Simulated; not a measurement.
YSb: enthalpy under pressure, worked through

Theory: DFT r2SCAN, scalar-relativistic, plane waves, PAW. (500 eV cutoff, 12×12×12 k-mesh, Gaussian smearing of 0.10 eV, no spin polarisation)

The relaxed crystal:

```
Y Sb
1.0
     0.00000    3.10469    3.10469
     3.10469    0.00000    3.10469
     3.10469    3.10469    0.00000
Y Sb
1 1
Direct
  0.50000 0.50000 0.50000
  0.00000 0.00000 0.00000
```

Cell and atoms were relaxed at each target pressure within the start's symmetry (Fm-3m), at zero temperature; other phases can be more stable under pressure. H = E + PV with P the target; E is the free energy at the smearing used, whose derivative the pressure is, per atom and counted from zero pressure. The mesh named is that at zero pressure; some other pressures ran on another.

```tsv
P (GPa)	V (Å³/atom)	E − E0 (meV)	H − H0 (meV)
0	29.927	0.0	0.0
3	28.660	11.3	548.0
8	26.995	67.1	1415.0
15	25.260	189.7	2554.6
30	22.702	540.0	4790.8
60	19.651	1371.0	8729.9
```

Q: Thermodynamics gives dH/dP = V along a relaxed path. Integrate V over P by the trapezoid rule and compare with the computed enthalpies.

A: With 1 eV/Å³ = 160.22 GPa, each step adds the mean volume times ΔP / 160.22:
```csv
P (GPa),∫V dP (meV),H − H0 (meV),difference (meV)
3,548.5,548.0,0.5
8,1416.9,1415.0,1.9
15,2558.5,2554.6,3.9
30,4803.6,4790.8,12.8
60,8768.7,8729.9,38.8
```

V(P) curves upward, so the trapezoid rule runs high; integrating a smooth curve through the same points (P as a polynomial of degree 4 in ln V) puts that excess at about 39.7 meV at 60 GPa, against the 38.8 meV found.

Q: At 60 GPa, how much of the enthalpy change is stored energy and how much is the PV term?

A: E rises by 1371 meV/atom and PV is 60 × 19.651 / 160.22 = 7359 meV/atom, so PV makes 84 % of ΔH. So between rival structures at high pressure a small difference in volume can outweigh the difference in energy: 1 % of this volume is worth 73.6 meV/atom at this pressure.

Q: What bulk modulus do the lowest pressures give?

A: From the pressures that the runs reached, -3.02 GPa (31.554 Å³) and 2.97 GPa (28.660 Å³), B = −ΔP/Δln V = 5.99 / 0.0962 = 62 GPa, a mean over that range.

Time and hardware: 7 of the runs behind this (inputs of 2 atoms) needed 39 s to 1.7 min of wall time each (median 47 s), on one thread of Arm Neoverse V1 or Intel Xeon at 2.5 GHz (Skylake/Cascade Lake). Among them: r2SCAN cell relaxation, 1.7 min. Launch command: `dft run input.yaml --threads 1 --pin off --max-ram 2560MiB --backend cpu --events-out ev --progress --plain --runs-dir out`. The hosts were shared with other jobs. The program was a development build.
